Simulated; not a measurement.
# A series in volume scale on YIn3

All results are calculated. Periodic Kohn-Sham DFT of a crystal at fixed atoms, scaled to volume_scale times the given cell; pressure positive in compression, energy less spherical unpolarised free atoms, largest_vzz the field gradient of largest size among the nuclei.

The cell before it is scaled or strained (space group Pm-3m, No. 221):
```
YIn3
1.0
      4.6000     0.0000     0.0000
      0.0000     4.6000     0.0000
      0.0000     0.0000     4.6000
Y In
1 3
Direct
  0.00000 0.00000 0.00000
  0.00000 0.50000 0.50000
  0.50000 0.00000 0.50000
  0.50000 0.50000 0.00000
```

Settings of every row: method all-electron PAW; functional PBEsol; relativity scalar; k mesh 8x8x8; filling fermi-dirac; smearing width 0.08 eV; nucleus gaussian.

Atom start moment: 0 on all atoms.

Limits: field gradient without spin-orbit coupling on heavy atoms; no gap: field gradients move with the k mesh.

| row | volume scale | V (Å³/atom) | pressure (GPa) | largest V_zz (1e21 V/m^2) |
| --- | --- | --- | --- | --- |
| 1 | 0.94 | 22.874 | 2.825 | 11.87 |
| 2 | 0.98 | 23.847 | -0.063 | 11.488 |
| 3 | 1 | 24.334 | ? | ? |
| 4 | 1.01 | 24.577 | -1.833 | 11.225 |
| 5 | 1.04 | 25.307 | -3.321 | 10.983 |

Question: what pressure should row 3 give?

Worked fit of pressure. Take u = (V_r/V)^(2/3) − 1 with V_r = 24.212 Å³ an atom, which is twice the finite (Eulerian) strain; such expansions in the strain, on which the Birch-Murnaghan equation of state is built, carry the rest volume and the bulk modulus. The shown rows have u = 0.03863, 0.01018, -0.00993, -0.02906. Least squares give pressure = −0.9867 + 88.179 × u + 271.27 × u² GPa; a straight line predicts inner rows, each left out in turn, worse (root mean square 0.2 against 0.0052 GPa). The rows lie off it by 0.001, -0.002, 0.003, -0.001. The pressure vanishes at u = 0.0108, or V = 23.82 Å³ an atom, and there the bulk modulus at fixed shape and fractions is B = −V dP/dV = (2/3)(1 + u) dP/du = 63.4 GPa. The withheld row has u = -0.00335, so the fit gives −0.9867 + 88.179 × (-0.00335) + 271.27 × (-0.00335)² = -1.279 GPa.

The calculation gave -1.277 GPa. The fit lies 0.002 GPa (0.033 % of the column's range) below it; its largest miss of a shown row is 0.003 GPa.

The other values of row 3: largest V_zz 11.31 1e21 V/m^2.

Time and hardware: 5 timed runs behind this (inputs of 4 atoms) took 12 to 27 s of wall time each (median 13 s), on one thread of Arm Neoverse V2. Launch command: `dft run input.yaml --threads 1 --pin off --max-ram 4096MiB --backend cpu --events-out ev --progress --plain --runs-dir out`. The hosts were shared, so the times are rough. The program was a development build.
